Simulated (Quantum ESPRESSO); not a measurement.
Crystal: LiSi.

```xyz
4
Lattice="0.0000 3.1106 3.1106 3.1106 0.0000 3.1106 3.1106 3.1106 0.0000" Properties=species:S:1:pos:R:3 pbc="T T T"
Si    3.1106    3.1106    3.1106
Si    4.6659    4.6659    4.6659
Li    1.5553    1.5553    1.5553
Li    0.0000    0.0000    0.0000
```

The cell comes from a database or a generator and needn't be the stable form of this composition.

* Program: Quantum ESPRESSO 7.5
* Task: single point
* Functional: PBE
* Potentials or basis: SSSP 1.3 efficiency PBE
* Cutoff: 748 eV
* Density cutoff: 5987 eV
* k mesh: 7 × 7 × 7
* Occupations: fermi-dirac, width 0.05 eV
* Spin: no spin polarisation

On this cell: pressure -0.1 GPa; largest force zero by symmetry; band gap on the k mesh none (metal or under the smearing width).

The same run follows on a disturbed copy (atoms moved at random, drawn with an rms of 0.05 Å):

```
Si Li
1.0
     0.00000    3.11061    3.11061
     3.11061    0.00000    3.11061
     3.11061    3.11061    0.00000
Si Li
2 2
Cartesian
  2.9921 3.0965 3.1609
  4.6387 4.6668 4.6997
  1.5199 1.5536 1.5977
  -0.0200 0.0087 -0.0268
```

Problem. What changes?

Solution. The energy (extrapolated to zero smearing) moves by +0.3 meV/atom; pressure -0.1 GPa; largest force 0.188 eV/Å; band gap on the k mesh none (metal or under the smearing width).

Forces in eV/Å, atoms in the order of the input:
```
Si  -0.029 -0.044  0.051
Si   0.132  0.057 -0.121
Li  -0.101 -0.011 -0.049
Li  -0.002 -0.002  0.119
```

Stress tensor (GPa, compression positive):
```
 0.14  0.14 -0.04
 0.14 -0.23  0.06
-0.04  0.06 -0.30
```

Cost: of two timed runs behind this (PBE single point; inputs of 4 atoms), the shorter took 23 s of wall time and the longer 96 s, on one thread of Intel Xeon Platinum 8488C (Sapphire Rapids). Launch command of the longer: `OMP_NUM_THREADS=1 pw.x -in pw.in > pw.out`. The hosts were shared with other jobs, which can slow a run.
